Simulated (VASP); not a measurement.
Here is a VASP 6.6.1 calculation.

Contents of INCAR:

```
SYSTEM = SnS2
PREC = Accurate
ENCUT = 600
EDIFF = 1E-7
ISMEAR = 0
SIGMA = 0.02
LREAL = .FALSE.
LASPH = .TRUE.
NELM = 80
ALGO = Fast
ISIF = 3
LWAVE = .FALSE.
LCHARG = .FALSE.
GGA = PE
IVDW = 12
IBRION = 2
NSW = 100
EDIFFG = -0.005
```

The input KPOINTS:

```
regular mesh
0
G
  9 9 4
  0 0 0
```

File POSCAR:

```
SnS2
1.0
    3.6758468805      0.0000000000      0.0000000000
   -1.8379234402      3.1833767789      0.0000000000
    0.0000000000      0.0000000000     12.3389486200
Sn S
2 4
Direct
    0.3333333300      0.6666666700      0.6250100700
    0.6666666700      0.3333333300      0.1250100700
    0.6666666700      0.3333333300      0.7434041200
    0.3333333300      0.6666666700      0.2434041200
    0.0000000000      0.0000000000      0.0065878100
    0.0000000000      0.0000000000      0.5065878100
```

Potentials or basis: VASP PAW PBE potentials, release 64 (Sn_d, S).

The run is started by

```bash
$ cat potpaw_PBE.64/Sn_d/POTCAR potpaw_PBE.64/S/POTCAR > POTCAR
$ mpirun -np 1 vasp_std > vasp.out
```

Task: What does it give for the space group after relaxing (to 0.05 Å)?

Result: P6_3mc (No. 186).

Task: What does it give for the band gap on the k mesh?

Result: 1.17 eV, indirect (least direct gap 1.49 eV).

Task: Estimate the dispersion energy per atom.

Result: -0.327 eV.

Forces on the atoms (eV/Å):
```
Sn   0.000  0.000  0.003
Sn   0.000  0.000  0.003
S    0.000  0.000  0.002
S    0.000  0.000  0.002
S    0.000  0.000 -0.005
S    0.000  0.000 -0.005
```

Caveat: spin-orbit coupling is left out, which moves the levels of the heavy elements; an odd mesh through Γ misses points on the zone boundary, where band edges often lie.

The PBE+D3(BJ) cell relaxation behind this (6 atoms in its input) took 27 min of wall time on one MPI rank of AMD EPYC 9R45 (Zen 5). The host was shared with other jobs, which can slow a run.
